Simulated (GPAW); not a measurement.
# Co (P-3m1) in GPAW: equation of state with r2SCAN

Aim: the equation of state of Co with r2SCAN.

Program: GPAW 26.7.0. These are calculated values, not measurements. Logs are shortened: lines on timing, memory, paths and dates and some standing lists are left out, and cuts for length are marked. The log counts tension as positive stress, the text compression.

### 1 The crystal as given

It takes space group P-3m1 (No. 164, trigonal). The conventional cell has a = 2.487 Å, b = 2.487 Å, c = 4.063 Å, α = 90.00°, β = 90.00°, γ = 120.00°. Co (site symmetry 3m) is surrounded by 12 Co at 2.42 to 2.55 Å.

### 2 Equation of state, r2SCAN, collinear spin, ferromagnetic start

Input file run.py:

```python
from ase import Atoms
from ase.eos import EquationOfState
from ase.io import Trajectory
from ase.units import GPa
from ase.parallel import parprint
from gpaw import GPAW, PW

atoms = Atoms(['Co', 'Co'],
              cell=[[2.4873648738, 0.0, 0.0],
                    [-1.2436824369, 2.1541211692, 0.0],
                    [0.0, 0.0, 4.0632895034]],
              scaled_positions=[[0.3333333333, 0.6666666667, 0.740139],
                                [0.6666666667, 0.3333333333, 0.259861]],
              pbc=True)
atoms.set_initial_magnetic_moments([2.0, 2.0])

traj = Trajectory('eos.traj', 'w')
volumes, energies = [], []
for x in [0.94, 0.96, 0.98, 1.0, 1.02, 1.04, 1.06]:
    a = atoms.copy()
    a.set_cell(atoms.cell * x**(1 / 3), scale_atoms=True)
    calc = GPAW(mode=PW(600),
                xc='MGGA_X_R2SCAN+MGGA_C_R2SCAN',
                kpts={'size': (10, 10, 5), 'gamma': True},
                occupations={'name': 'fermi-dirac', 'width': 0.05},
                nbands=21,
                convergence={'density': 1e-05, 'energy': 1e-05},
                maxiter=150,
                txt=f'eos-{x:.2f}.txt')
    a.calc = calc
    energies.append(a.get_potential_energy(force_consistent=True))
    volumes.append(a.get_volume())
    p = -a.get_stress()[:3].mean() / GPa
    calc.write(f'eos-{x:.2f}.gpw')
    traj.write(a)
    parprint(f'{x:.2f} {volumes[-1]:10.4f} A^3 {energies[-1]:14.6f} eV {p:9.3f} GPa', flush=True)

v0, e0, B = EquationOfState(volumes, energies, eos='birchmurnaghan').fit()
parprint(f'V0 = {v0:.4f} A^3, E0 = {e0:.6f} eV, B0 = {B / GPa:.2f} GPa')
```

Potentials or basis: GPAW PAW data sets (gpaw-data 1.2.1), pw.

On the command line:

```bash
> OMP_NUM_THREADS=1 mpirun -n 4 gpaw python run.py
```

Output:

```text
__  _  _
 | _ |_)|_||  |
 |__||  | ||/\| - 26.7.0

Input parameters:
  mode=PW(ecut=600.0),
  convergence={'density': 1e-05, 'energy': 1e-05},
  kpts=MonkhorstPack(size=(10, 10, 5), gamma=True),
  maxiter=150,
  nbands=21,
  occupations=Occupations(name='fermi-dirac', width=0.05),
  xc=XC(name='MGGA_X_R2SCAN+MGGA_C_R2SCAN')

Diagonalizing LCAO Hamiltonian
Converting LCAO to pw mode

        Co

          Co

Atoms  # Å, Bohr magnetons
|   | symbol |         x |        y |        z |    initial magnetic moments |
|---|--------|-----------|----------|----------|-----------------------------|
| 0 |     Co | -0.000000 | 1.416672 | 2.966754 | ( 0.0000,  0.0000,  2.0000) |
| 1 |     Co |  1.226874 | 0.708336 | 1.041620 | ( 0.0000,  0.0000,  2.0000) |

Unit cell  # Å
| periodic |         x |        y |        z |  lengths |     angles |
|----------|-----------|----------|----------|----------|------------|
|      yes |  2.453748 | 0.000000 | 0.000000 | 2.453748 |  90.000000 |
|      yes | -1.226874 | 2.125008 | 0.000000 | 2.453748 |  90.000000 |
|      yes |  0.000000 | 0.000000 | 4.008373 | 4.008373 | 120.000000 |

Number of symmetries: 12
Symmetry operations  # r_c * U_cc + t_c -> r_c
|    | kind |            matrix            |
|----|------|------------------------------|
|  0 |  σ   |  1, 1, 0,  0,-1, 0,  0, 0, 1 |
|  1 |  S6  |  1, 1, 0, -1, 0, 0,  0, 0,-1 |
|  2 |  E   |  1, 0, 0,  0, 1, 0,  0, 0, 1 |
|  3 |  C2  |  1, 0, 0, -1,-1, 0,  0, 0,-1 |
|  4 |  C2  |  0, 1, 0,  1, 0, 0,  0, 0,-1 |
|  5 |  C3  |  0, 1, 0, -1,-1, 0,  0, 0, 1 |
|  6 |  S6  |  0,-1, 0,  1, 1, 0,  0, 0,-1 |
|  7 |  σ   |  0,-1, 0, -1, 0, 0,  0, 0, 1 |
|  8 |  σ   | -1, 0, 0,  1, 1, 0,  0, 0, 1 |
|  9 |  i   | -1, 0, 0,  0,-1, 0,  0, 0,-1 |
| 10 |  C3  | -1,-1, 0,  1, 0, 0,  0, 0, 1 |
| 11 |  C2  | -1,-1, 0,  0, 1, 0,  0, 0,-1 |

BZ-sampling:
  Number of BZ points: 500
  Number of IBZ points: 58

  Monkhorst-Pack size: [10, 10, 5]
  Monkhorst-Pack shift: [0.05, 0.05, 0.0]

K-points  # in reciprocal-cell coordinates
|     |                                coordinates |     weight |
|-----|--------------------------------------------|------------|
|   0 | (  0.00000000,   0.00000000,   0.00000000) | 0.00200000 |
|   1 | (  0.00000000,   0.00000000,   0.20000000) | 0.00400000 |
|   2 | (  0.00000000,   0.00000000,   0.40000000) | 0.00400000 |
|   3 | (  0.10000000,   0.00000000,  -0.40000000) | 0.01200000 |
|   4 | (  0.10000000,   0.00000000,  -0.20000000) | 0.01200000 |
|   5 | (  0.10000000,   0.00000000,   0.00000000) | 0.01200000 |
|   6 | (  0.10000000,   0.00000000,   0.20000000) | 0.01200000 |
|   7 | (  0.10000000,   0.00000000,   0.40000000) | 0.01200000 |
|   8 | (  0.20000000,  -0.10000000,   0.00000000) | 0.01200000 |
|   9 | (  0.20000000,  -0.10000000,   0.20000000) | 0.02400000 |
| ... |                                            |            |
|  57 | (  0.50000000,   0.50000000,   0.40000000) | 0.01200000 |

Plane wave coefficients: 710
Cutoff: 600.0 eV

Spin-components: 2 (collinear spins)
Bands:           21
Projectors:      12
Spin-degeneracy: 1
Datatype:        complex128

Parallelization:
  kpt:    4
  domain: 1
  band:   1

Density:
  Valence electrons: 18.0
  Components: 2
  Grid points: [14 14 24]
  Charge: 0.0  # |e|

Potential:
  Grid points: [14 14 24]

species:
  Co:
    name:    Cobalt
    Z:       27.0
    valence: 9
    core:    18
    charge:  0.0  # [|e|]
    compensation charges:
      type: gauss
      rc: 0.32  # [Å]
      lmax: 2
    cutoffs:
      filter: 1.87  # [Å]
      core: 2.55  # [Å]
    projectors
    | kind |    occ | energy [eV] | rcut [Å] |
    |------|--------|-------------|----------|
    |   4s |  2.000 |      -5.469 |    1.005 |
    |   4p |  0.000 |      -1.277 |    1.058 |
    |   3d |  7.000 |      -8.205 |    1.005 |
    |    s |        |      21.742 |    1.005 |
    |    p |        |      25.934 |    1.058 |
    |    d |        |      19.007 |    1.005 |

    Using partial waves for Co as LCAO basis

Reference energy: -75805.419811  # eV

eigensolver:
  PPCG
  Converge bands: occupied
  niter=2

density mixing:
  MSR1-Mixer
  Pratt-step length: 0.05
  Maximum mixing coefficient: 0.75
  Old densities: 10
  SVD Regularization: 0.005
  Good broyden scale: 1.0
  Trust region scale: 1.0
  Backstep threshold: 4.0
  History deletion threshold: 6.0
  Fourier metric: weight=20.0, sigma=0.015

occupation numbers:
  Fermi-Dirac:
    width: 0.0500  # eV

poisson solver:
  ecut: 4800.0  # eV

xc functional:
  name: MGGA_X_R2SCAN+MGGA_C_R2SCAN with 2 nearest neighbor stencil

convergence criteria:
- Maximum integral of absolute [dens]ity change: 1e-05 electrons / valence electron
- Maximum [total energy] change in last 3 cyles: 1e-05 eV / valence electron
- Maximum integral of absolute [eigenst]ate change: 4e-08 eV^2 / valence electron
maximum number of iterations: 150

SCF iterations
|iter     | |      energy | eigst |  dens |  magmom |
|---------|-|-------------|-------|-------|---------|
|iter:   1| |  -25.257096 | +0.30 |       |  +4.0063|
|iter:   2| |  -27.003120 | -1.04 | -1.19 |  +3.9848|
|iter:   3| |  -27.083823 | -2.25 | -1.21 |  +3.8842|
|iter:   4| |  -27.205524 | -2.36 | -1.31 |  +3.7202|
|iter:   5| |  -27.294206 | -2.63 | -1.48 |  +3.5525|
|iter:   6| |  -27.320445 | -3.05 | -1.68 |  +3.4735|
|iter:   7| |  -27.324285 | -3.68 | -2.01 |  +3.4895|
|iter:   8| |  -27.325249 | -4.44 | -2.51 |  +3.5213|
|iter:   9| |  -27.325553 | -5.29 | -3.02 |  +3.5259|
|iter:  10| |  -27.326254 | -5.06 | -3.10 |  +3.5281|
|iter:  11| |  -27.326361 | -6.11 | -3.69 |  +3.5269|
|iter:  12| |  -27.326385c| -7.16 | -4.15 |  +3.5266|
|iter:  13| |  -27.326396c| -7.95c| -4.69 |  +3.5265|
|iter:  14| |  -27.326401c| -7.73c| -5.05c|  +3.5266|

Converged in 14 steps
Energy contributions relative to reference atoms: (reference = -75805.419811)

Energy contributions:
  Kinetic:          30.842627
  Coulomb:         -25.340762
  Zero:             -0.143278
  External:          0.000000
  Xc:              -32.682215
  Entropy:          -0.005546
  Spinorbit:         0.000000
  ----------------------------
  Free energy:     -27.329174
  Extrapolated:    -27.326401

dipole moment: (-0.000001, -0.000002, -0.000003)  # |e|*Ang

Total magnetic moment: (0.000000, 0.000000, 3.526557)

Local magnetic moments
|        x |        y |        z |
|----------|----------|----------|
| 0.000000 | 0.000000 | 1.900464 |  # Co   0
| 0.000000 | 0.000000 | 1.900464 |  # Co   1

Fermi level: 11.302
Eigenvalues  # (at kpt = [0.000, 0.000, 0.000])
| band index |      eig [eV] | occ [0-1] |      eig [eV] | occ [0-1] |
|------------|---------------|-----------|---------------|-----------|
|          0 |         1.534 |     1.000 |         0.981 |     1.000 |
|        ... |               |           |               |           |
|          2 |         7.789 |     1.000 |        10.012 |     1.000 |
|          3 |         7.814 |     1.000 |        10.319 |     1.000 |
|          4 |         7.814 |     1.000 |        10.320 |     1.000 |
|          5 |         8.161 |     1.000 |        10.438 |     1.000 |
|          6 |         8.162 |     1.000 |        10.566 |     1.000 |
|          7 |         8.511 |     1.000 |        10.569 |     1.000 |
[... 8 lines left out ...]
|         16 |        37.742 |     0.000 |        38.154 |     0.000 |
|         17 |        38.065 |     0.000 |        38.154 |     0.000 |
|        ... |               |           |               |           |
|         20 |        40.519 |     0.000 |        42.582 |     0.000 |

No gap
No difference between direct/indirect transitions

Stress tensor  # eV/Ang^3
|         x |         y |         z |
|-----------|-----------|-----------|
| -0.039140 | -0.000000 |  0.000000 |
| -0.000000 | -0.039140 | -0.000000 |
|  0.000000 | -0.000000 | -0.050413 |

# Writing to eos-0.96.gpw (mode='')
```

Wall time 6.1 min (4 MPI ranks of Intel Xeon Platinum 8259CL at 2.50GHz (Skylake/Cascade Lake), shared host); peak memory 0.68 GiB.

Results:

```
Equilibrium volume                        : 10.81 Å³/atom (rough: see the caveat)
Bulk modulus at fixed shape and positions : 234 GPa (rough)
```

Energy against volume, from the lowest point:
| volume (Å³/atom) | energy (meV/atom) |
| --- | --- |
| 10.233 | 24.29 |
| 10.450 | 8.85 |
| 10.668 | 0.89 |
| 10.886 | 0.00 |
| 11.103 | 5.35 |
| 11.321 | 16.02 |
| 11.539 | 31.62 |

Caveat: the cell was scaled at fixed shape and fractional positions, which overstates the stiffness of a crystal with free parameters, most of all of layers and chains; the PAW data sets were made with another functional, which shifts forces and pressure a little.
